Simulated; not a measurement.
Rough cost of magnetic runs on TiAu (Pmma), 2 threads of Arm Neoverse V1, on a shared host.

```yaml
crystal:
  lattice:
    - [4.61507, 0.00000, 0.00000]
    - [0.00000, 2.95519, 0.00000]
    - [0.00000, 0.00000, 4.94751]
  atoms:
    - { symbol: Ti, position: [0.25000, 0.00000, 0.82019] }
    - { symbol: Ti, position: [0.75000, 0.00000, 0.17981] }
    - { symbol: Au, position: [0.25000, 0.50000, 0.32411] }
    - { symbol: Au, position: [0.75000, 0.50000, 0.67589] }
```

```json
{"run": "PAW: total moment held at 2.17 μB", "functional, mesh": "PBE, 6×10×6", "k points solved": "96", "bands": "39", "iterations": "11", "wall time (s)": "18", "peak memory (GiB)": "0.58"}
{"run": "PAW: total moment held at 1.27 μB", "functional, mesh": "PBE, 6×10×6", "k points solved": "96", "bands": "38", "iterations": "12", "wall time (s)": "26", "peak memory (GiB)": "0.59"}
{"run": "LAPW: total moment held at 1.99 μB", "functional, mesh": "PBE, 6×10×6", "k points solved": "96", "bands": "68", "iterations": "12", "wall time (s)": "140", "peak memory (GiB)": "1.6"}
{"run": "PAW: total moment held at 1.99 μB", "functional, mesh": "PBE, 6×10×6", "k points solved": "96", "bands": "39", "iterations": "11", "wall time (s)": "18", "peak memory (GiB)": "0.59"}
{"run": "LAPW: field of 1000 T on the spins", "functional, mesh": "PBE, 6×10×6", "k points solved": "96", "bands": "67", "iterations": "18", "wall time (s)": "190", "peak memory (GiB)": "1.6"}
{"run": "PAW: total moment held at 0.91 μB", "functional, mesh": "PBE, 6×10×6", "k points solved": "96", "bands": "38", "iterations": "13", "wall time (s)": "21", "peak memory (GiB)": "0.58"}
{"run": "PAW: total moment held at 0.45 μB", "functional, mesh": "PBE, 6×10×6", "k points solved": "96", "bands": "38", "iterations": "12", "wall time (s)": "19", "peak memory (GiB)": "0.58"}
{"run": "PAW: field of 200 T on the spins", "functional, mesh": "PBE, 6×10×6", "k points solved": "96", "bands": "39", "iterations": "18", "wall time (s)": "30", "peak memory (GiB)": "0.59"}
{"run": "PAW: free moments from the typed start", "functional, mesh": "PBE, 6×10×6", "k points solved": "96", "bands": "39", "iterations": "16", "wall time (s)": "29", "peak memory (GiB)": "0.59"}
```

Task: Roughly how much dearer is an iteration by LAPW than by PAW among the runs with the first row's mesh and spin treatment (collinear)?

Result: About 7 times (medians of wall time over iterations; times from a shared host are rough).
